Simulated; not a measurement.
**TlSbTe$_{2}$: how the energy converges with the cutoff**

TlSbTe$_{2}$, R-3m, a = 4.425 Å, c = 23.303 Å. The structure is a COD entry; whether it is the stable form wasn't checked. The program: PBEsol, PAW, cutoff varied, Γ-centred 12×12×12 mesh on 4 atoms, Gaussian smearing 0.10 eV; no spin polarisation. Single points at one geometry, the cutoff alone changed; ΔE is the energy at zero smearing over the run at 500 eV. The runs up to 350 eV lie under the cutoff recommended for these PAW datasets.

```
cutoff (eV)  ΔE (meV/atom)
        250         851.48
        300              ?
        350           3.49
        420           1.00
```

Problem. Assume ΔE falls exponentially with the cutoff, fit y = ln ΔE against x, the cutoff in eV, to the other rows, and predict the missing value.

Solution. y = 6.747, 1.250, 0.000. Means x = 340.0, y = 2.6657; Σ(Δx)² = 14600, ΣΔxΔy = -594.7; the slope is their ratio. y = 16.52 − 0.04073 x, a factor of ten per 57 eV. At 300 eV this gives ΔE = 73.77 meV/atom. The run gave 65.51, a ratio of 1.13. Between neighbouring rows the decay runs from a factor of ten per 39 eV to one per 129 eV, so one exponential is only a rough guide. The fast fall gives way to a slow tail.

Timing: 5 of the runs behind this (PBEsol single point; inputs of 4 atoms) took 11 to 32 s of wall time each (median 18 s), on 2 threads (processor not recorded). The program was a development build.
